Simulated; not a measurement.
## Trial inputs on InAgO2

The reference input for the program (plane-wave DFT with PAW):

```yaml
crystal:
  lattice:
    - [1.6383995577, 0.9459304257, 6.29263]
    - [-1.6383995577, 0.9459304257, 6.29263]
    - [0.0, -1.8918608513, 6.29263]
  atoms:
    - { symbol: In, position: [0.5, 0.5, 0.5] }
    - { symbol: Ag, position: [0.0, 0.0, 0.0] }
    - { symbol: O, position: [0.11, 0.11, 0.11] }
    - { symbol: O, position: [0.89, 0.89, 0.89] }
basis:
  ecutwfc: 420
kpoints:
  mp_grid: { grid: [6, 6, 6] }
hamiltonian:
  xc: pbe
scf:
  occupations: { method: gaussian, width: 0.1 }
output:
  forces: true
  stress: true
  eigenvalues: true
```

Command:

```bash
dft run input.yaml --threads 1 --pin off --max-ram 1331MiB --backend cpu --events-out ev --progress --plain --runs-dir out
```

The run converges in 6 SCF iterations on 32 irreducible k-points: pressure 5.92 GPa, largest force 0.224 eV/Å, gap on the sampled k-points 0.37 eV.

These settings were drawn at random to show what each does; none of the numbers is a converged property of the crystal. Each trial's input is given as a difference from the reference's; energies are extrapolated to zero smearing where there is one, and pressure is positive in compression.

Trial 1:

```diff
 basis:
-  ecutwfc: 420
+  ecutwfc: "23 Ha"
 hamiltonian:
+  dispersion: d3bj
```

The run converges in 6 SCF iterations on 32 irreducible k-points: pressure 2.99 GPa, largest force 0.223 eV/Å, gap on the sampled k-points 0.37 eV.

Wall times with 4 atoms in the input: PBE single point, 6.1 s; PBE+D3(BJ) single point, 10 s. They ran on one thread (processor not recorded). This isn't a like-for-like benchmark. The program was a development build.
